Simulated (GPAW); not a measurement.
# TbAs (Fm-3m) in GPAW: single point with PBE

Aim: the single point of TbAs with PBE.

Program: GPAW 26.7.0. These are calculated values, not measurements. Logs are shortened: lines on timing, memory, paths and dates and some standing lists are left out, and cuts for length are marked. The log counts tension as positive stress, the text compression.

### 1 The cell of the first run

Symmetry: Fm-3m, No. 225, cubic system. Conventional cell: a = 5.824 Å, b = 5.824 Å, c = 5.824 Å, α = 90.00°, β = 90.00°, γ = 90.00°. Tb (site symmetry m-3m) is surrounded by 6 As at 2.91 Å. Around As (site symmetry m-3m) lie 6 Tb at 2.91 Å.

### 2 Single point, PBE, collinear spin, ferromagnetic start (the cell as VASP's run set it)

Input file run.py:

```python
from ase.dft.bandgap import bandgap
from ase.io import read, write
from ase.units import GPa
from gpaw import GPAW, PW

atoms = read('POSCAR')
atoms.set_initial_magnetic_moments([6.0, 0.0])

calc = GPAW(mode=PW(800),
            xc='PBE',
            kpts={'size': (8, 8, 8), 'gamma': True},
            occupations={'name': 'methfessel-paxton', 'order': 0, 'width': 0.1},
            nbands=25,
            convergence={'density': 1e-05, 'energy': 1e-05},
            maxiter=150,
            txt='gpaw.txt')
atoms.calc = calc
energy = atoms.get_potential_energy()
forces = atoms.get_forces()
stress = atoms.get_stress()
calc.write('gs.gpw')
write('result.traj', atoms)
print(f'Energy: {energy:.6f} eV')
print('Forces (eV/A):')
print(forces.round(4))
print('Stress (GPa):', (stress / GPa).round(3))
print('Moments:', calc.get_magnetic_moments().round(3))
print('Fermi level:', round(calc.get_fermi_level(), 4), 'eV')
print(f'Gap: {bandgap(calc)[0]:.4f} eV, direct: {bandgap(calc, direct=True)[0]:.4f} eV')
```

Input file POSCAR:

```
TbAs
1.0
    4.1181898900      0.0000000000      0.0000000000
    2.0590949450      3.5664570623      0.0000000000
    2.0590949450      1.1888190208      3.3624879648
Tb As
1 1
Direct
    0.5000000000      0.5000000000      0.5000000000
    0.0000000000      0.0000000000      0.0000000000
```

Potentials or basis: GPAW PAW data sets (gpaw-data 1.2.1), pw.

Run with:

```bash
$ OMP_NUM_THREADS=1 python run.py
```

gpaw.txt:

```text
__  _  _
 | _ |_)|_||  |
 |__||  | ||/\| - 26.7.0

Input parameters:
  mode=PW(ecut=800.0),
  convergence={'density': 1e-05, 'energy': 1e-05},
  kpts=MonkhorstPack(size=(8, 8, 8), gamma=True),
  maxiter=150,
  nbands=25,
  occupations=Occupations(name='methfessel-paxton', order=0, width=0.1),
  xc=XC(name='PBE')

Diagonalizing LCAO Hamiltonian
Converting LCAO to pw mode

                   Tb

       As

Atoms  # Å, Bohr magnetons
|   | symbol |        x |        y |        z |    initial magnetic moments |
|---|--------|----------|----------|----------|-----------------------------|
| 0 |     Tb | 4.118190 | 2.377638 | 1.681244 | ( 0.0000,  0.0000,  6.0000) |
| 1 |     As | 0.000000 | 0.000000 | 0.000000 | ( 0.0000,  0.0000,  0.0000) |

Unit cell  # Å
| periodic |        x |        y |        z |  lengths |    angles |
|----------|----------|----------|----------|----------|-----------|
|      yes | 4.118190 | 0.000000 | 0.000000 | 4.118190 | 60.000000 |
|      yes | 2.059095 | 3.566457 | 0.000000 | 4.118190 | 60.000000 |
|      yes | 2.059095 | 1.188819 | 3.362488 | 4.118190 | 60.000000 |

Number of symmetries: 48
Symmetry operations  # r_c * U_cc + t_c -> r_c
|    | kind |            matrix            |
|----|------|------------------------------|
|  0 |  σ   |  1, 0, 0,  1, 0,-1,  1,-1, 0 |
|  1 |  C2  |  1, 0, 0,  1,-1, 0,  1, 0,-1 |
|  2 |  E   |  1, 0, 0,  0, 1, 0,  0, 0, 1 |
|  3 |  σ   |  1, 0, 0,  0, 0, 1,  0, 1, 0 |
|  4 |  C4  |  1, 0,-1,  1, 0, 0,  1,-1, 0 |
|  5 |  S6  |  1, 0,-1,  1,-1, 0,  1, 0, 0 |
|  6 |  σ   |  1, 0,-1,  0, 1,-1,  0, 0,-1 |
|  7 |  C3  |  1, 0,-1,  0, 0,-1,  0, 1,-1 |
|  8 |  S6  |  1,-1, 0,  1, 0, 0,  1, 0,-1 |
|  9 |  C4  |  1,-1, 0,  1, 0,-1,  1, 0, 0 |
| 10 |  C3  |  1,-1, 0,  0,-1, 1,  0,-1, 0 |
| 11 |  σ   |  1,-1, 0,  0,-1, 0,  0,-1, 1 |
| 12 |  σ   |  0, 1, 0,  1, 0, 0,  0, 0, 1 |
| 13 |  C4  |  0, 1, 0,  0, 1,-1, -1, 1, 0 |
| 14 |  C3  |  0, 1, 0,  0, 0, 1,  1, 0, 0 |
| 15 |  S6  |  0, 1, 0, -1, 1, 0,  0, 1,-1 |
| 16 |  C2  |  0, 1,-1,  1, 0,-1,  0, 0,-1 |
| 17 |  σ   |  0, 1,-1,  0, 1, 0, -1, 1, 0 |
| 18 |  S4  |  0, 1,-1,  0, 0,-1,  1, 0,-1 |
| 19 |  C4  |  0, 1,-1, -1, 1, 0,  0, 1, 0 |
| 20 |  C3  |  0, 0, 1,  1, 0, 0,  0, 1, 0 |
| 21 |  σ   |  0, 0, 1,  0, 1, 0,  1, 0, 0 |
| 22 |  S6  |  0, 0, 1,  0,-1, 1, -1, 0, 1 |
| 23 |  C4  |  0, 0, 1, -1, 0, 1,  0,-1, 1 |
| 24 |  S4  |  0, 0,-1,  1, 0,-1,  0, 1,-1 |
| 25 |  C3  |  0, 0,-1,  0, 1,-1,  1, 0,-1 |
| 26 |  C2  |  0, 0,-1,  0,-1, 0, -1, 0, 0 |
| 27 |  S6  |  0, 0,-1, -1, 0, 0,  0,-1, 0 |
| 28 |  S4  |  0,-1, 1,  1,-1, 0,  0,-1, 0 |
| 29 |  C4  |  0,-1, 1,  0, 0, 1, -1, 0, 1 |
| 30 |  C2  |  0,-1, 1,  0,-1, 0,  1,-1, 0 |
| 31 |  σ   |  0,-1, 1, -1, 0, 1,  0, 0, 1 |
| 32 |  C3  |  0,-1, 0,  1,-1, 0,  0,-1, 1 |
| 33 |  S6  |  0,-1, 0,  0, 0,-1, -1, 0, 0 |
| 34 |  S4  |  0,-1, 0,  0,-1, 1,  1,-1, 0 |
| 35 |  C2  |  0,-1, 0, -1, 0, 0,  0, 0,-1 |
| 36 |  C2  | -1, 1, 0,  0, 1, 0,  0, 1,-1 |
[... 135 lines left out ...]
  ecut: 6400.0  # eV

xc functional:
  name: PBE with 2 nearest neighbor stencil

convergence criteria:
- Maximum integral of absolute [dens]ity change: 1e-05 electrons / valence electron
- Maximum [total energy] change in last 3 cyles: 1e-05 eV / valence electron
- Maximum integral of absolute [eigenst]ate change: 4e-08 eV^2 / valence electron
maximum number of iterations: 150

SCF iterations
|iter     | |      energy | eigst |  dens |  magmom |
|---------|-|-------------|-------|-------|---------|
|iter:   1| |  -18.550943 | -0.12 |       |  +5.8319|
|iter:   2| |  -15.590327 | -0.85 | -0.34 |  +5.6444|
|iter:   3| |  -15.226203 | -2.56 | -0.85 |  +5.6749|
|iter:   4| |  -15.022105 | -2.40 | -0.93 |  +5.7142|
|iter:   5| |  -15.619521 | -1.88 | -1.06 |  +5.6728|
|iter:   6| |  -15.107540 | -1.99 | -0.89 |  +5.7586|
|iter:   7| |  -15.035705 | -2.01 | -1.15 |  +5.8449|
|iter:   8| |  -15.050618 | -2.97 | -1.64 |  +5.8992|
|iter:   9| |  -15.042867 | -3.71 | -1.97 |  +5.9515|
|iter:  10| |  -15.042554 | -4.69 | -2.46 |  +5.9609|
|iter:  11| |  -15.043249 | -5.36 | -2.69 |  +5.9781|
|iter:  12| |  -15.043557 | -5.98 | -3.19 |  +5.9812|
|iter:  13| |  -15.043992 | -5.63 | -3.41 |  +5.9829|
|iter:  14| |  -15.044210 | -6.20 | -3.92 |  +5.9831|
|iter:  15| |  -15.044316 | -6.40 | -3.98 |  +5.9830|
|iter:  16| |  -15.044334c| -8.05c| -4.10 |  +5.9828|
|iter:  17| |  -15.044342c| -8.29c| -4.73 |  +5.9828|
|iter:  18| |  -15.044347c| -7.68c| -4.95 |  +5.9828|
|iter:  19| |  -15.044347c| -8.71c| -5.52c|  +5.9828|

Converged in 19 steps
Energy contributions relative to reference atoms: (reference = -380118.220217)

Energy contributions:
  Kinetic:         -52.126928
  Coulomb:          44.679177
  Zero:              1.700055
  External:          0.000000
  Xc:               -9.255092
  Entropy:          -0.083119
  Spinorbit:         0.000000
  ----------------------------
  Free energy:     -15.085906
  Extrapolated:    -15.044347

dipole moment: (-27.251761, -15.733811, -11.125485)  # |e|*Ang

Total magnetic moment: (0.000000, 0.000000, 5.982762)

Local magnetic moments
|        x |        y |        z |
|----------|----------|----------|
| 0.000000 | 0.000000 | 5.830478 |  # Tb   0
| 0.000000 | 0.000000 | 0.002410 |  # As   1

Fermi level: 8.069
Eigenvalues  # (at kpt = [0.000, 0.000, 0.000])
| band index |      eig [eV] | occ [0-1] |      eig [eV] | occ [0-1] |
|------------|---------------|-----------|---------------|-----------|
|          0 |       -37.961 |     1.000 |       -35.341 |     1.000 |
|        ... |               |           |               |           |
|          3 |       -14.367 |     1.000 |       -12.488 |     1.000 |
|          4 |        -2.861 |     1.000 |        -2.774 |     1.000 |
|          5 |         3.559 |     1.000 |         7.484 |     1.000 |
|          6 |         3.559 |     1.000 |         7.484 |     1.000 |
|          7 |         3.559 |     1.000 |         7.484 |     1.000 |
|          8 |         3.738 |     1.000 |         8.048 |     0.617 |
|          9 |         3.738 |     1.000 |         8.207 |     0.026 |
|         10 |         3.738 |     1.000 |         8.207 |     0.026 |
|         11 |         3.792 |     1.000 |         8.207 |     0.026 |
|         12 |         8.814 |     0.000 |         9.554 |     0.000 |
|         13 |         8.814 |     0.000 |         9.554 |     0.000 |
|         14 |         8.814 |     0.000 |         9.554 |     0.000 |
|         15 |         9.545 |     0.000 |        10.009 |     0.000 |
|         16 |         9.545 |     0.000 |        10.009 |     0.000 |
|         17 |         9.545 |     0.000 |        10.009 |     0.000 |
|        ... |               |           |               |           |
|         24 |        22.548 |     0.000 |        23.189 |     0.000 |

No gap
No difference between direct/indirect transitions

Forces  # eV/Ang
|       x |        y |        z |
|---------|----------|----------|
| 0.00000 | -0.00000 | -0.00000 |  # Tb   0
| 0.00000 | -0.00000 |  0.00000 |  # As   1

Stress tensor  # eV/Ang^3
|         x |         y |         z |
|-----------|-----------|-----------|
| -0.006768 | -0.000000 | -0.000000 |
|  0.000000 | -0.006768 |  0.000000 |
| -0.000000 |  0.000000 | -0.006768 |

# Writing to gs.gpw (mode='')
```

Run time: 2.4 min. Hardware: 1 thread of Arm Neoverse V1, shared host; peak memory 0.27 GiB.

What came out:

```yaml
Free_energy: -15.0859 eV
Pressure: 1.1 GPa
Band_gap_on_the_k_mesh: none (metal or under the smearing width)
Net_moment: 5.98 μB per cell
Site_moments: Tb +5.83; As +0.00 μB
```

Caveat: one-centre terms of the f shell are cut off; the magnetic or orbital state may not be the lowest; spin-orbit coupling is left out, which moves the levels of the heavy elements; without U or exact exchange the f levels are misplaced, which can close gaps and shift moments and volumes. The state reached can hang on the start; a lower one may exist.
